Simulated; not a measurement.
**Straining PIr$_{2}$**

Level of theory: DFT PBEsol, scalar-relativistic, plane waves, PAW. Run with 420 eV cutoff, 10×10×6 k-mesh, Gaussian smearing of 0.10 eV, no spin polarisation.

Starting point, cell and atoms relaxed:

```yaml
crystal:
  lattice:
    - [2.76634, 2.76634, 0.00000]
    - [-2.76634, 2.76634, 0.00000]
    - [0.00000, 0.00000, 5.53268]
  atoms:
    - { symbol: P, position: [0.00000, 0.00000, 0.00000] }
    - { symbol: P, position: [0.50000, 0.50000, 0.50000] }
    - { symbol: Ir, position: [0.00000, 0.50000, 0.75000] }
    - { symbol: Ir, position: [0.50000, 0.00000, 0.75000] }
    - { symbol: Ir, position: [0.50000, 0.00000, 0.25000] }
    - { symbol: Ir, position: [0.00000, 0.50000, 0.25000] }
```

Deformation: c alone is stretched, the rest of the cell is held and the atoms relax, all within the symmetry that the strain leaves. Energies are extrapolated to zero smearing. On this cell's mesh the reference holds a stress of up to 0.43 GPa.

Spin–orbit coupling is left out, which can shift energies with elements as heavy as these.

```tsv
strain (%)	ΔE (meV/atom)	a (Å)	b (Å)	c (Å)
-4.5	62.4	3.912	3.912	5.284
-3.0	25.9	3.912	3.912	5.367
-1.5	5.8	3.912	3.912	5.450
+0.0	0.0	3.912	3.912	5.533
+1.5	6.5	3.912	3.912	5.616
+3.0	23.4	3.912	3.912	5.699
+4.5	49.4	3.912	3.912	5.782
```

What stiffness (1/V) d²E/dε² at zero strain does a cubic fit over all points give?

A cubic fit gives (1/V) d²E/dε² = 627 GPa at zero strain (the elastic constant along c at held a and b).

Cost: 7 of the runs behind this (PBEsol single point; inputs of 6 atoms) took 7.5 to 9.3 s of wall time each (median 7.6 s), on one thread of Intel Xeon 6975P-C (Granite Rapids). Launch command: `dft run input.yaml --threads 1 --pin off --max-ram 2560MiB --backend cpu --events-out ev --progress --plain --runs-dir out`. The hosts were shared, so the times are rough. The program was a development build.
